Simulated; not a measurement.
Density of states of CaSn3 (Pm-3m, a = 4.774 Å, b = 4.774 Å, c = 4.774 Å, α = 90.00°, β = 90.00°, γ = 90.00°), in states per eV and primitive cell, averaged over bins of 0.4 eV. Theory: DFT PBE, scalar-relativistic, plane waves, PAW.

Plane waves to 420 eV, a k mesh through Γ of 10×10×10 on the computed 4-atom cell and Gaussian smearing (0.10 eV); no spin polarisation.

The cell is relaxed at this level. The states (both spins) are summed by tetrahedra on a 15×15×15 mesh at the self-consistent density. Energies are bin centres; the table starts no lower than −8 eV and ends at 6 eV, or lower where the solved bands end.

It is a metal at this level.

```csv
E − E_F (eV),total,Sn 5p,Sn 5s,Ca 4s
-7.85,0.94,0.28,0.60,0.05
-7.45,1.66,0.45,1.13,0.06
-7.05,2.14,0.48,1.60,0.03
-6.65,1.65,0.37,1.25,0.01
-6.25,1.37,0.33,1.01,0.01
-5.85,1.12,0.26,0.84,0.01
-5.45,0.91,0.17,0.72,0.00
-5.05,0.68,0.08,0.58,0.00
-4.65,0.18,0.02,0.16,0.00
-4.25,0.10,0.09,0.01,0.00
-3.85,0.89,0.78,0.04,0.05
-3.45,1.56,1.35,0.10,0.08
-3.05,1.98,1.72,0.15,0.06
-2.65,2.39,2.07,0.20,0.05
-2.25,2.49,2.18,0.19,0.02
-1.85,2.32,1.96,0.22,0.02
-1.45,2.07,1.66,0.26,0.02
-1.05,2.39,1.86,0.30,0.02
-0.65,2.31,1.73,0.35,0.03
-0.25,1.38,1.04,0.18,0.01
0.15,1.52,1.14,0.15,0.02
0.55,2.44,1.76,0.33,0.03
0.95,2.42,1.67,0.32,0.02
1.35,1.96,1.28,0.21,0.09
1.75,2.61,1.57,0.20,0.22
2.15,2.24,1.19,0.13,0.26
```

The columns after the total are the Löwdin projections on the occupied valence shells of the potentials. The rest of the total lies in shells that are empty in the free atom, which aren't projected, and between the atoms.

Run times: 3 timed runs behind this took 4 to 38 s of wall time each, on one thread (processor not recorded). For example: PBE single point, 38 s. The program was a development build.
